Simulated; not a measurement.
# LiNbO3: properties at the relaxed cell

The task here is to estimate one member of a computed series from the others.

Computed with an electronic-structure code (DFT r2SCAN, scalar-relativistic, plane waves, PAW, unless a step's input says otherwise).

2 further runs of the same task are left out: 2 set aside as unsound or not needed.

## The system as given

Symmetry: R-3, No. 148, trigonal system. Conventional cell: a = 5.209 Å, b = 5.209 Å, c = 14.216 Å, α = 90.00°, β = 90.00°, γ = 120.00°. Li (site symmetry 3) is surrounded by 6 O at 2.14 to 2.25 Å. Nb (site symmetry 3) has 6 O at 1.88 to 2.13 Å as nearest neighbours. O (site symmetry 1) is surrounded by 2 Nb at 1.88 to 2.13 Å and 2 Li at 2.14 to 2.25 Å.

As a file:

```xyz
10
Lattice="2.6045 1.5037 4.7387 -2.6045 1.5037 4.7387 0.0000 -3.0074 4.7387" Properties=species:S:1:pos:R:3 pbc="T T T"
Li    0.0000    0.0000    5.0705
Li    0.0000    0.0000    9.1454
Nb    0.0000    0.0000    2.0439
Nb    0.0000    0.0000   12.1720
O    -1.0271    1.6338    8.2136
O    -0.9014   -1.7064    8.2136
O     1.9285    0.0726    8.2136
O     1.0271   -1.6338    6.0024
O     0.9014    1.7064    6.0024
O    -1.9285   -0.0726    6.0024
```

It is the result of an earlier relaxation at this level (volume 11.14 Å³/atom; gap on the mesh: 4.43 eV).

The first run:

The input, input.yaml:

```yaml
crystal:
  lattice:
    - [2.5781951664, 1.4885216734, 4.6907845809]
    - [-2.5781951664, 1.4885216734, 4.6907845809]
    - [0.0, -2.9770433467, 4.6907845809]
  atoms:
    - { symbol: Li, position: [0.3566782487, 0.3566782487, 0.3566782487] }
    - { symbol: Li, position: [0.6433217513, 0.6433217513, 0.6433217513] }
    - { symbol: Nb, position: [0.1437774333, 0.1437774333, 0.1437774333] }
    - { symbol: Nb, position: [0.8562225667, 0.8562225667, 0.8562225667] }
    - { symbol: O, position: [0.5616877428, 0.956035758, 0.2155917222] }
    - { symbol: O, position: [0.2155917222, 0.5616877428, 0.956035758] }
    - { symbol: O, position: [0.956035758, 0.2155917222, 0.5616877428] }
    - { symbol: O, position: [0.4383122572, 0.043964242, 0.7844082778] }
    - { symbol: O, position: [0.7844082778, 0.4383122572, 0.043964242] }
    - { symbol: O, position: [0.043964242, 0.7844082778, 0.4383122572] }
basis:
  ecutwfc: 500
kpoints:
  mp_grid: { grid: [6, 6, 6] }
hamiltonian:
  xc: r2scan
scf:
  occupations: { method: gaussian, width: 0.02 }
output:
  forces: true
  stress: true
  eigenvalues: true
relax:
  adjacent_minimum: "off"
  f_tol: 0.01
  max_steps: 30
  cell: { stress_tol: 0.1, fix: [volume] }
```

Command:

```console
$ dft run input.yaml --threads 2 --pin off --max-ram 5120MiB --backend cpu --events-out ev --progress --plain --runs-dir out
```

Steps of the session up to this table: The cell scaled to 0.97 of its volume; The cell scaled to 1.03 of its volume; Point at V/V0 = 0.94; Volume × 1.06; The cell scaled to 0.91 of its volume; The cell scaled to 1.10 of its volume; Point at V/V0 = 0.88.

One of the session's tables, all rows but one given; the rest of the session is left out.

It belongs to the step «Equation of state». 

```
volume (Å³/atom)  energy above the lowest point (meV/atom)  pressure (GPa)  gap on the mesh (eV)
           9.799                                      54.5           14.85                  4.36
          10.133                                         ?               ?                     ?
          10.467                                      11.9            6.08                  4.41
          10.801                                       2.8            2.77                  4.43
          11.135                                       0.0           -0.01                  4.43
          11.469                                       2.4           -2.26                  4.44
          11.803                                       9.2           -4.15                  4.45
          12.249                                      23.7           -6.16                  4.45
```

Estimate the missing values for volume (Å³/atom) = 10.133.

Worked estimate for «energy above the lowest point (meV/atom)». A straight line through the neighbours (9.799, 54.5) and (10.467, 11.9) gives 54.5 + (11.9 − 54.5) × (10.133 − 9.799) / (10.467 − 9.799) = 33.2; a parabola fitted to 3 rows on both sides gives 29.1.

**Answer.** energy above the lowest point (meV/atom): 28.6; pressure (GPa): 10.06; gap on the mesh (eV): 4.39. In «energy above the lowest point (meV/atom)» the line misses by +4.6 and the parabola by +0.5.

Wall times with 10 atoms in the input, where recorded: r2SCAN cell relaxation, 48 s on 2 threads of AMD EPYC 7R43 (Zen 3); r2SCAN fixed-volume relaxation (7 runs), 65 to 96 s each on 2 threads of Intel Xeon Platinum 8488C (Sapphire Rapids). Each time covers all that its run computed. The hosts were shared, so the times are rough. The program was a development build.
